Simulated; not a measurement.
## A series in volume per atom on Y

All results are calculated. Periodic Kohn-Sham DFT of a crystal at fixed atoms; pressure and stress are positive in compression; the energy is the free energy less that of spherical unpolarised free atoms; site moments are those in the method's own spheres, positive along +z.

Cell of the first row (space group Fm-3m, No. 225):
```
CELL_PARAMETERS angstrom
0.00000 2.43470 2.43470
2.43470 0.00000 2.43470
2.43470 2.43470 0.00000
ATOMIC_POSITIONS crystal
Y 0.00000 0.00000 0.00000
```

Settings of every row: method all-electron LAPW; functional PBE; relativity scalar; k mesh 13x13x13; filling fermi-dirac; smearing width 0.05 eV; basis error target 1 meV/atom; nucleus gaussian.

Atom start moment: 0 on all atoms.

| row | volume per atom (Å³) | energy less free atoms (eV/atom) | pressure (GPa) |
| --- | --- | --- | --- |
| 1 | 28.865 | -4.5084 | 5.56 |
| 2 | 29.77 | -4.535 | 3.899 |
| 3 | 30.691 | ? | ? |
| 4 | 31.612 | -4.5629 | 1.075 |
| 5 | 32.532 | -4.5656 | -0.103 |

Question: what energy less free atoms and pressure should row 3 give?

Worked fit of energy less free atoms. Take u = (V_r/V)^(2/3) − 1 with V_r = 30.691 Å³ an atom, which is twice the finite (Eulerian) strain; such expansions in the strain, on which the Birch-Murnaghan equation of state is built, carry the rest volume and the bulk modulus. The shown rows have u = 0.04174, 0.02052, -0.01952, -0.03809. Least squares give energy less free atoms = −4.55299 + 0.6838 × u + 9.232 × u² eV/atom; a straight line predicts inner rows, each left out in turn, worse (root mean square 0.0085 against 0.00019 eV/atom). The rows lie off it by 0.0000, 0.0001, -0.0001, 0.0000. Its lowest point lies at u = -0.0370, or V = 32.48 Å³ an atom, and the curvature there gives the bulk modulus at fixed shape and fractions, B = (4/9)(1 + u)² E″(u)/V = 37.5 GPa. The withheld row has u = 0, so the fit gives −4.55299 + 0.6838 × (0) + 9.232 × (0)² = -4.5530 eV/atom.

The calculation gave -4.553 eV/atom. The fit meets it to the printed digit.

Worked fit of pressure. Take u = (V_r/V)^(2/3) − 1 with V_r = 30.691 Å³ an atom, which is twice the finite (Eulerian) strain; such expansions in the strain, on which the Birch-Murnaghan equation of state is built, carry the rest volume and the bulk modulus. The shown rows have u = 0.04174, 0.02052, -0.01952, -0.03809. Least squares give pressure = 2.402 + 70.469 × u + 124 × u² GPa; a straight line predicts inner rows, each left out in turn, worse (root mean square 0.11 against 0.0032 GPa). The rows lie off it by 0.001, -0.001, 0.001, -0.001. The pressure vanishes at u = -0.0364, or V = 32.45 Å³ an atom, and there the bulk modulus at fixed shape and fractions is B = −V dP/dV = (2/3)(1 + u) dP/du = 39.5 GPa. The withheld row has u = 0, so the fit gives 2.402 + 70.469 × (0) + 124 × (0)² = 2.402 GPa.

The calculation gave 2.402 GPa. The fit meets it to the printed digit.

Timing: 5 timed runs behind this took 3.4 to 5.5 s of wall time each (median 4.1 s), on one thread (processor not recorded). The program was a development build.
